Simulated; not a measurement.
InGaN2 (P3m1) from a database of computed structures (r2SCAN geometry), in the program:

Space group P3m1 (No. 156). a = 3.359 Å, b = 3.359 Å, c = 5.505 Å, α = 90.00°, β = 90.00°, γ = 120.00°
```
atom  site  symmetry       x       y       z
  In    1a       3m.  0.0000  0.0000  0.9976
  Ga    1c       3m.  0.6667  0.3333  0.4955
   N    1c       3m.  0.6667  0.3333  0.1462
   N    1a       3m.  0.0000  0.0000  0.6023
```

G0W0@r2SCAN with 202 empty bands, a screening cutoff of 140 eV and a 6×6×2 mesh (PAW, contour deformation) gives 1.074 eV over the mesh points, from an r2SCAN gap of 0.668 eV; it sums over 220 bands with 197 plane waves in the screening and a wave cutoff of 500 eV. The G0W0 figures hold for the stated bands, cutoff and mesh and aren't extrapolated. The values are computed, spin-unpolarised, and not measurements.

(1) Another run gave a Kohn-Sham gap of 0.668 eV and a G0W0 gap of 1.091 eV, summing over 389 bands with 373 plane waves in the screening and a wave cutoff of 500 eV. What was changed?

(2) Another run gave a Kohn-Sham gap of 0.700 eV and a G0W0 gap of 1.151 eV, summing over 220 bands with 197 plane waves in the screening and a wave cutoff of 1252 eV. What was changed?

(3) Estimate the gap with starting point HSE06, with them a wave cutoff of 420 eV.

(4) Another run gave a Kohn-Sham gap of 0.668 eV and a G0W0 gap of 1.059 eV, summing over 220 bands with 197 plane waves in the screening and a wave cutoff of 500 eV. What was changed?

## Answers

(1) Empty bands 371, screening cutoff 210 eV. The counts of bands and plane waves show that both rose or fell; the cutoff follows only within a few eV.

(2) Potentials of the kind norm-conserving, with them a wave cutoff of 1252 eV. The wave cutoff gives it away.

(3) 1.561 eV (+0.487 eV), from a Kohn-Sham gap of 1.414 eV.

(4) Frequency model Godby-Needs pole. Only the quasiparticle gap differs.

No spin-orbit coupling is included; it can move band edges with weight on the heavy atoms by tenths of an eV.

With a shallow d shell on the cation, G0W0 converges slowly in bands and cutoff, so these values are in doubt.

Cost: 5 timed runs behind this (inputs of 4 atoms) needed 2.2 to 9.6 min of wall time each (median 3.3 min), on 2 threads of Arm Neoverse V1. Launch command: `dft run input.yaml --threads 2 --pin off --max-ram 3686MiB --backend cpu --events-out ev --progress --plain --runs-dir out`. The hosts were shared, and the program was a development build.
